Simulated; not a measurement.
# Ca₄MgB₄H₆C₂O₁₈: 11B NMR of the central transition

Cell: a Materials Project structure (computed, not necessarily an observed phase).

```cif
data_Ca4MgB4H6C2O18
_symmetry_space_group_name_H-M 'C2/m'
_symmetry_Int_Tables_number 12
_cell_length_a 17.9275
_cell_length_b 8.7109
_cell_length_c 4.5244
_cell_angle_alpha 90.000
_cell_angle_beta 101.985
_cell_angle_gamma 90.000
loop_
_atom_site_label
_atom_site_type_symbol
_atom_site_symmetry_multiplicity
_atom_site_Wyckoff_symbol
_atom_site_fract_x
_atom_site_fract_y
_atom_site_fract_z
Ca Ca 8 j 0.6559 0.2693 0.1585
Mg Mg 2 a 0.0000 0.0000 0.0000
B6 B 4 h 0.5000 0.2758 0.5000
B8 B 4 i 0.0968 0.0000 0.6186
H10 H 8 j 0.5064 0.1131 0.2055
H14 H 4 i 0.2134 0.0000 0.6991
C C 4 i 0.3050 0.0000 0.2487
O18 O 4 i 0.1011 0.0000 0.3106
O20 O 8 j 0.5558 0.3640 0.7202
O24 O 8 j 0.5442 0.1789 0.3261
O28 O 8 j 0.7154 0.1306 0.6491
O32 O 4 i 0.1751 0.0000 0.8241
O34 O 4 i 0.3434 0.0000 0.0353
```

One atom of each set is listed; the run and its k-mesh use a cell of 35 atoms with edges of 9.97, 9.97, 4.52 Å.

Computed with an electronic-structure code: DFT, PBE, plane waves and PAW, scalar-relativistic, 420 eV cutoff, Γ-centred 3×3×5 k-points, Fermi–Dirac smearing 0.02 eV.

11B has I = 3/2 and Q = 40.59 mb (Pyykkö 2018); at 7.05 T its Larmor frequency is ν₀ = 96.3 MHz. Only the quadrupole interaction is simulated: positions count from each site's isotropic chemical shift, and J coupling is left out, as are shift anisotropy and dipolar coupling, which fast spinning averages.

(1) What does the 11B spectrum (fast magic-angle spinning) show for each site?

## Answers

(1) 

```json
{"site": "B6", "first shell": "4 O at 1.47–1.49 Å", "C_Q (MHz)": "-0.138", "η": "0.74", "P_Q (MHz)": "0.150", "δ_QIS (ppm)": "-0.0603", "breadth (kHz)": "0.0133"}
{"site": "B8", "first shell": "4 O at 1.41–1.52 Å", "C_Q (MHz)": "-0.725", "η": "0.05", "P_Q (MHz)": "0.726", "δ_QIS (ppm)": "-1.42", "breadth (kHz)": "0.298"}
```

δ_QIS = −(ν_Q²/30ν₀²)[I(I+1) − 3/4](1 + η²/3) × 10⁶ ppm with ν_Q = 3|C_Q|/[2I(2I−1)]; it falls as 1/B₀² in ppm, and the breadth as 1/B₀ in kHz.

At B8 V_zz points along its shortest bond, to O (within 2°).

The largest force is 0.3 eV/Å, so the atoms aren't at the calculated equilibrium and relaxing them would move these values.

Run time: the run behind this (35 atoms in its input) took 69 s (wall time) on one thread of Arm Neoverse V2. Launch command: `dft run input.yaml --threads 1 --pin off --max-ram 2560MiB --backend cpu --events-out ev --progress --plain --runs-dir out`. The host was shared with other jobs. The program was a development build.
